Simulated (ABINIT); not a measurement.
Zr2CN:

```xyz
4
Lattice="1.6450 0.9497 5.3726 -1.6450 0.9497 5.3726 0.0000 -1.8995 5.3726" Properties=species:S:1:pos:R:3 pbc="T T T"
Zr    0.0000    0.0000    4.0445
Zr    0.0000    0.0000   12.0734
N     0.0000    0.0000    8.0589
C     0.0000    0.0000    0.0000
```

The cell comes from a database or a generator and needn't be the stable form of this composition.

| Property | Result |
| --- | --- |
| Program | ABINIT 10.8.3 (patched build) |
| Task | single point |
| Functional | PBE |
| Potentials or basis | JTH PAW PBE v2.0 |
| Cutoff | 707 eV |
| k mesh | 9 × 9 × 9 |
| Occupations | fermi-dirac, width 0.05 eV |
| Spin | no spin polarisation |

On this cell: pressure 0.2 GPa; largest force 0.025 eV/Å; band gap on the k mesh none (metal or under the smearing width).

The same run follows on a disturbed copy (atoms moved at random, drawn with an rms of 0.05 Å):

```
CELL_PARAMETERS angstrom
1.64498 0.94973 5.37262
-1.64498 0.94973 5.37262
0.00000 -1.89946 5.37262
ATOMIC_POSITIONS crystal
Zr 0.26886 0.24186 0.24839
Zr 0.73841 0.76513 0.74748
N 0.49851 0.51079 0.49366
C 0.00353 0.99453 0.01036
```

Q: What does the disturbed cell give?

A: The energy (extrapolated to zero smearing) moves by +8.7 meV/atom; pressure 0.7 GPa; largest force 0.557 eV/Å; band gap on the k mesh none (metal or under the smearing width).

Forces on the atoms (eV/Å):
```
Zr  -0.401 -0.156 -0.185
Zr   0.409 -0.109  0.322
N    0.197 -0.141  0.184
C   -0.206  0.406 -0.321
```

Stress tensor (GPa, compression positive):
```
0.40 0.65 1.24
0.65 0.27 0.05
1.24 0.05 1.34
```

Run times: of two timed runs behind this (PBE single point; inputs of 4 atoms), the shorter took 9.5 min of wall time and the longer 32 min, on one thread of Intel Xeon at 2.7 GHz. Launch command: `abinit run.abi > log 2>&1`. The hosts were shared, so the times are rough.
